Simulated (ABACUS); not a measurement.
# BaO2 (I4/mmm) in ABACUS: single point with LDA

Aim: the single point of BaO2 with LDA.

Everything below comes from runs of ABACUS 3.10.1. Logs are shortened: lines on timing, memory, paths and dates and some standing lists are left out, and cuts for length are marked.

### Step 1. Starting point

The structure is tetragonal, space group I4/mmm (No. 139). The conventional cell has a = 3.802 Å, b = 3.802 Å, c = 6.779 Å, α = 90.00°, β = 90.00°, γ = 90.00°. Ba (site symmetry 4/mmm) is surrounded by 10 O at 2.65 to 2.79 Å. O (site symmetry 4mm) has 1 O at 1.48 Å as nearest neighbours.

### Step 2. Single point, LDA

Input file INPUT:

```
INPUT_PARAMETERS
suffix              BaO2
calculation         scf
basis_type          pw
pseudo_dir          ./
symmetry            1
dft_functional      pz
ecutwfc             40
pseudo_rcut         10
nspin               1
nbands              21
ks_solver           dav
smearing_method     fd
smearing_sigma      0.00367493
scf_thr             1e-08
scf_nmax            100
mixing_type         broyden
mixing_beta         0.7
cal_force           1
cal_stress          1
ecutrho             320
out_chg             1
kpar                4
```

Input file STRU:

```
ATOMIC_SPECIES
Ba 137.3270 ba_lda_v1.uspp.F.UPF
O 15.9990 o_lda_v1.2.uspp.F.UPF

LATTICE_CONSTANT
8.1747716943

LATTICE_VECTORS
-0.4393996006 0.4393996006 0.7834896183
0.4393996006 -0.4393996006 0.7834896183
0.4393996006 0.4393996006 -0.7834896183

ATOMIC_POSITIONS
Cartesian

Ba
0.0
1
0.0000000000 0.0000000000 0.0000000000 1 1 1

O
0.0
2
0.0000000000 0.0000000000 0.9547604488 1 1 1
0.0000000000 0.0000000000 0.6122187877 1 1 1
```

Input file KPT:

```
K_POINTS
0
Gamma
8 8 8 0 0 0
```

Potentials or basis: GBRV ultrasoft 1.5 LDA, plane waves.

Run with:

```sh
$ OMP_NUM_THREADS=1 mpirun -np 4 abacus > log
```

running log:

```text
ABACUS v3.10.1

               Atomic-orbital Based Ab-initio Computation at UStc

 ------------------------------------------------------------------------------------

 READING GENERAL INFORMATION
                           global_out_dir = OUT.BaO2/
                           global_in_card = INPUT
                               pseudo_dir = ./
                              orbital_dir =
                                    DSIZE = 4
                                    GSIZE = 1

 READING UNITCELL INFORMATION
                                    ntype = 2
                  lattice constant (Bohr) = 8.17477
              lattice constant (Angstrom) = 4.3259

 READING ATOM TYPE 1
                               atom label = Ba
                      L=0, number of zeta = 1
                      L=1, number of zeta = 1
                      L=2, number of zeta = 1
             number of atom for this type = 1

 READING ATOM TYPE 2
                               atom label = O
                      L=0, number of zeta = 1
                      L=1, number of zeta = 1
                      L=2, number of zeta = 1
             number of atom for this type = 2

                        TOTAL ATOM NUMBER = 3
CARTESIAN COORDINATES ( UNIT =       8.174771694300 Bohr ).
    atom                   x                   y                   z     mag                  vx                  vy                  vz
tauc_Ba1            0.0000000000        0.0000000000        0.0000000000  0.0000        0.0000000000        0.0000000000        0.0000000000
tauc_O1            0.0000000000        0.0000000000        0.9547604488  0.0000        0.0000000000        0.0000000000        0.0000000000
tauc_O2            0.0000000000        0.0000000000        0.6122187877  0.0000        0.0000000000        0.0000000000        0.0000000000

                          Volume (Bohr^3) = 330.552
                             Volume (A^3) = 48.9827

 Lattice vectors: (Cartesian coordinate: in unit of a_0)
              -0.4394             +0.4394            +0.78349
              +0.4394             -0.4394            +0.78349
              +0.4394             +0.4394            -0.78349
 Reciprocal vectors: (Cartesian coordinate: in unit of 2 pi/a_0)
                   +0            +1.13792           +0.638171
             +1.13792                  +0           +0.638171
             +1.13792            +1.13792                  +0
 The esolver type has been set to : ksdft_pw

                PAO radial cut off (Bohr) = 10

 Read in pseudopotential file is ba_lda_v1.uspp.F.UPF
                     pseudopotential type = US
          exchange-correlation functional = PZ
                 nonlocal core correction = 1
                        valence electrons = 10
                                     lmax = 3
                           number of zeta = 5
                     number of projectors = 7
                           L of projector = 0
                           L of projector = 0
                           L of projector = 1
                           L of projector = 1
                           L of projector = 2
                           L of projector = 2
                           L of projector = 3
                PAO radial cut off (Bohr) = 10

 Read in pseudopotential file is o_lda_v1.2.uspp.F.UPF
                     pseudopotential type = US
          exchange-correlation functional = PZ
                 nonlocal core correction = 1
                        valence electrons = 6
                                     lmax = 2
                           number of zeta = 2
                     number of projectors = 5
                           L of projector = 0
                           L of projector = 0
                           L of projector = 1
                           L of projector = 1
                           L of projector = 2
     initial pseudo atomic orbital number = 21

 SETUP THE ELECTRONS NUMBER
            electron number of element Ba = 10
      total electron number of element Ba = 10
             electron number of element O = 6
       total electron number of element O = 12
            AUTOSET number of electrons:  = 22
                           occupied bands = 11
                                   NBANDS = 21
                                   NLOCAL = 27

%%%%%%%%%%%%%%%%%%%%%%%%%%%%%%%%%%%%%%%%%%%%%%%%%%%%%%%%%%%%%%%%%%%%%%%%%%%%%%%%%%%%%%%%%%%%%%%%%%%%%%%%%%
 Warning: the number of valence electrons in pseudopotential > 2 for Ba: [Xe] 6s2
 Pseudopotentials with additional electrons can yield (more) accurate outcomes, but may be less efficient.
 If you're confident that your chosen pseudopotential is appropriate, you can safely ignore this warning.
%%%%%%%%%%%%%%%%%%%%%%%%%%%%%%%%%%%%%%%%%%%%%%%%%%%%%%%%%%%%%%%%%%%%%%%%%%%%%%%%%%%%%%%%%%%%%%%%%%%%%%%%%%

 SETUP THE PLANE WAVE BASIS
 energy cutoff for charge/potential (unit:Ry) = 160
            fft grid for charge/potential = [ 36, 36, 36 ]
                        fft grid division = [ 1, 1, 1 ]
        big fft grid for charge/potential = [ 48, 48, 48 ]
[... 70 lines left out ...]
 SETUP K-POINTS
                                    nspin = 1
                   Input type of k points = Monkhorst-Pack(Gamma)
                                   nkstot = 512
                       right hand lattice = 1
(for reciprocal lattice: )
                             BRAVAIS TYPE = 6
                     BRAVAIS LATTICE NAME = 06. Tetrogonal I (body-centered)
                                    ibrav = 6
                       right hand lattice = 1
(for k-lattice: )
                             BRAVAIS TYPE = 6
                     BRAVAIS LATTICE NAME = 06. Tetrogonal I (body-centered)
                                    ibrav = 6
                       right hand lattice = 1
                        ROTATION MATRICES = 16
                               nkstot_ibz = 59
K-POINTS REDUCTION ACCORDING TO SYMMETRY
     IBZ    DIRECT_X    DIRECT_Y    DIRECT_Z  WEIGHT  ibz2bz
       1  0.00000000  0.00000000  0.00000000  0.0020       0
       2 -0.12500000  0.00000000  0.12500000  0.0156       1
       3 -0.25000000  0.00000000  0.25000000  0.0156       2
       4 -0.37500000  0.00000000  0.37500000  0.0156       3
       5  0.50000000  0.00000000  0.50000000  0.0078       4
       6 -0.12500000 -0.12500000  0.25000000  0.0156       9
[... 22 lines left out ...]
      29 -0.25000000  0.25000000  0.12500000  0.0156      86
      30 -0.25000000  0.12500000  0.25000000  0.0156      87
[... 29 further k points ...]

                               nkstot now = 59
[... K-POINTS DIRECT COORDINATES: 59 rows ...]

           k-point number in this process = 15
       minimum distributed K point number = 14
[... stars of the k points ...]

[... K-POINTS CARTESIAN COORDINATES: 15 rows ...]

[... K-POINTS DIRECT COORDINATES: 15 rows ...]

 SETUP PLANE WAVES FOR WAVE FUNCTIONS
     energy cutoff for wavefunc (unit:Ry) = 40
              fft grid for wave functions = [ 36, 36, 36 ]
                    number of plane waves = 2227
                         number of sticks = 281

 PARALLEL PW FOR WAVE FUNCTIONS
     PROC   COLUMNS(POT)             PW
        1            281           2227
 --------------- sum -------------------
        1            281           2227

 SETUP NONLOCAL PSEUDOPOTENTIALS IN PLANE WAVE BASIS
 Ba non-local projectors:
 projector 1 L=0
 projector 2 L=0
 projector 3 L=1
 projector 4 L=1
 projector 5 L=2
 projector 6 L=2
 projector 7 L=3
 O non-local projectors:
 projector 1 L=0
 projector 2 L=0
 projector 3 L=1
 projector 4 L=1
 projector 5 L=2
      TOTAL NUMBER OF NONLOCAL PROJECTORS = 51

 Init Non-Local PseudoPotential table :
 Init Non-Local-Pseudopotential done.

                                     npwx = 1423

 Make real space PAO into reciprocal space.
       max mesh points in Pseudopotential = 729
     dq(describe PAO in reciprocal space) = 0.01
                                    max q = 763

 number of pseudo atomic orbitals for Ba is 5
WARNING: norm of atomic wavefunction # 3 of atomic type Ba is 0.998305, renormalized
WARNING: norm of atomic wavefunction # 4 of atomic type Ba is 0.996817, renormalized
WARNING: norm of atomic wavefunction # 5 of atomic type Ba is 0.965494, renormalized

 number of pseudo atomic orbitals for O is 2

 -------------------------------------------
 SELF-CONSISTENT
 -------------------------------------------
                                 init_chg = atomic

 PW ALGORITHM --------------- ION=   1  ELEC=   1--------------------------------

 Density error is 0.346353755758
                          Error Threshold = 0.01
----------------------------------------------------------
     Energy           Rydberg                 eV
----------------------------------------------------------
 E_KohnSham     -134.9467230857      -1836.0443603943
 E_Harris       -131.6455850709      -1791.1300735086
 E_Fermi        0.6869888944         9.3469634272
----------------------------------------------------------
[... 63 lines left out ...]
 Density error is 2.46423187929e-09
                          Error Threshold = 2.09888833966e-09
----------------------------------------------------------
     Energy           Rydberg                 eV
----------------------------------------------------------
 E_KohnSham     -135.0600949123      -1837.5868632276
 E_KS(sigma->0) -135.0600949123      -1837.5868632276
 E_Harris       -135.0602432268      -1837.5888811502
 E_band         -2.2690701020        -30.8722825480
 E_one_elec     -23.2522879727       -316.3636079650
 E_Hartree      25.0315282836        340.5714143056
 E_xc           -42.1250728690       -573.1410196830
 E_Ewald        -94.7142623543       -1288.6536498851
 E_entropy(-TS) -0.0000000000        -0.0000000001
 E_descf        0.0000000000         0.0000000000
 E_exx          0.0000000000         0.0000000000
 E_Fermi        0.7055568771         9.5995937911
----------------------------------------------------------

 charge density convergence is achieved
 final etot is -1837.5868632 eV
 EFERMI = 9.5995937911 eV

 STATE ENERGY(eV) AND OCCUPATIONS    NSPIN == 1
 1/15 kpoint (Cartesian) = 0.0000 0.0000 0.0000 (1413 pws)
       1       -17.6253     0.00390625
       2       -11.9282     0.00390625
       3       -5.47373     0.00390625
       4       -2.27876     0.00390625
       5       -2.27876     0.00390625
       6       -2.27166     0.00390625
[... 128 lines left out ...]
      20        18.7097    2.31792e-81
      21        18.7487    1.06353e-81

[... levels at 9 further k points ...]

------------------------------------------------------------------------------------------
 TOTAL-FORCE (eV/Angstrom)
------------------------------------------------------------------------------------------
                       Ba1         0.0000000000         0.0000000000         0.0000000000
                        O1         0.0000000000         0.0000000000        -0.3176763378
                        O2         0.0000000000         0.0000000000         0.3176763378
------------------------------------------------------------------------------------------

----------------------------------------------------------------
 TOTAL-STRESS (KBAR)
----------------------------------------------------------------
       -32.7439567564         0.0000000000        -0.0000000000
         0.0000000000       -32.7439567564         0.0000000000
         0.0000000000         0.0000000000       -42.6451982113
----------------------------------------------------------------
 TOTAL-PRESSURE: -36.044371 KBAR

 --------------------------------------------
 !FINAL_ETOT_IS -1837.5868632275792152 eV
 --------------------------------------------
```

It took 62 s on 4 MPI ranks of Intel Xeon Platinum 8259CL at 2.50GHz (Skylake/Cascade Lake), shared host; peak memory 1.1 GiB.

What came out:

- Free energy: -1837.5869 eV
- Pressure: -3.6 GPa
- Largest force: 0.318 eV/Å
- Band gap on the k mesh: 2.03 eV, direct

Forces in eV/Å, atoms in the order of the input:
```
Ba   0.000  0.000  0.000
O    0.000  0.000 -0.318
O    0.000  0.000  0.318
```

Stress tensor (GPa, compression positive):
```
-3.27  0.00  0.00
 0.00 -3.27  0.00
 0.00  0.00 -4.26
```

Levels at points of the mesh, in eV from the valence-band top:
```csv
k point,band 7,band 8,band 9,band 10,band 11,band 12,band 13,band 14,band 15
"(0.00, 0.00, 0.00)",-6.39,-3.54,-3.54,-1.20,-1.20,3.23,4.48,5.03,7.26
"(0.50, 0.00, 0.50)",-4.93,-4.82,-4.66,-0.49,-0.38,3.07,4.93,5.99,7.25
"(0.50, 0.50, 0.00)",-5.78,-3.20,-3.14,-2.35,-0.25,4.73,6.33,6.62,7.77
"(0.50, 0.50, 0.50)",-5.38,-3.50,-3.50,0.00,0.00,2.03,4.25,5.85,7.95
```

Caveat: spin-orbit coupling is left out, which moves the levels of the heavy elements. Expect the measured gap to be larger: semilocal functionals such as LDA lack the derivative discontinuity.
